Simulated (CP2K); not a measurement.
C:

```
CELL_PARAMETERS angstrom
2.52210 0.00000 0.00000
-1.26105 2.18420 0.00000
0.00000 0.00000 8.23710
ATOMIC_POSITIONS crystal
C 0.66667 0.33333 0.84375
C 0.33333 0.66667 0.34375
C 0.66667 0.33333 0.65625
C 0.33333 0.66667 0.15625
C 0.00000 0.00000 0.90625
C 0.00000 0.00000 0.40625
C 0.00000 0.00000 0.59375
C 0.00000 0.00000 0.09375
```

This is a hexagonal form of diamond, not graphite.

Program: CP2K 2026.2. Alike in all runs: task band structure; no spin polarisation; cell as given; k mesh 12 × 12 × 4.

Q: Order these runs on this cell by their pressure, lowest first.
A. level TASK; potentials or basis POTENTIAL_UZH C GTH-SCAN-q4; TZVP-MOLOPT-SCAN-GTH basis; smearing fermi-dirac 0.05 eV; EPS_DEFAULT 1.0E-9; NGRIDS 4; basis sets C TZVP-MOLOPT-SCAN-GTH-q4; potentials C GTH-SCAN-q4 of POTENTIAL_UZH; points a segment of the path (NPOINTS) 6
B. level r2SCAN; potentials or basis POTENTIAL_UZH C GTH-SCAN-q4; TZVP-MOLOPT-SCAN-GTH basis; smearing fermi-dirac 0.05 eV; EPS_DEFAULT 1.0E-9; NGRIDS 4; basis sets C TZVP-MOLOPT-SCAN-GTH-q4; potentials C GTH-SCAN-q4 of POTENTIAL_UZH; points a segment of the path (NPOINTS) 10
C. level SCAN; potentials or basis POTENTIAL_UZH C GTH-SCAN-q4; TZVP-MOLOPT-SCAN-GTH basis; smearing fermi-dirac 0.1 eV; EPS_DEFAULT 1.0E-9; NGRIDS 4; basis sets C TZVP-MOLOPT-SCAN-GTH-q4; potentials C GTH-SCAN-q4 of POTENTIAL_UZH; points a segment of the path (NPOINTS) 8
D. level PBEsol; potentials or basis POTENTIAL_UZH C GTH-PBE-q4; TZVP-MOLOPT-PBE-GTH basis; smearing fermi-dirac 0.05 eV; EPS_DEFAULT 1.0E-10; NGRIDS 4; basis sets C TZVP-MOLOPT-PBE-GTH-q4; potentials C GTH-PBE-q4 of POTENTIAL_UZH; points a segment of the path (NPOINTS) 10
E. level RPBE; potentials or basis POTENTIAL_UZH C GTH-PBE-q4; TZVP-MOLOPT-PBE-GTH basis; smearing fermi-dirac 0.05 eV; EPS_DEFAULT 1.0E-10; NGRIDS 5; basis sets C TZVP-MOLOPT-PBE-GTH-q4; potentials C GTH-PBE-q4 of POTENTIAL_UZH; points a segment of the path (NPOINTS) 10

A: C (-234.8 GPa), B (-232.5 GPa), A (-103.8 GPa), D (1.0 GPa), E (5.8 GPa).

Caveats: the basis of atomic orbitals isn't converged, which shifts pressures, moduli and gaps; the potentials were made for another functional, which shifts forces and pressure (some runs); the pressure on the cell as given is tens of GPa (some runs).

Wall time of the runs with 8 atoms in the input: r2SCAN band structure, 93 s on 3 MPI ranks; TASK band structure, 1.8 min on 3 MPI ranks; SCAN band structure, 2 min on 3 MPI ranks; RPBE band structure, 2.3 min on one thread; PBEsol band structure, 2.3 min on one thread. They ran on Arm Neoverse V1 or Intel Xeon 6975P-C (Granite Rapids). Launch command of the longest: `OMP_NUM_THREADS=1 cp2k.psmp -i c_bands.inp -o c_bands.out`. The times give a sense of scale, and aren't a controlled comparison. The hosts were shared, so the times are rough.
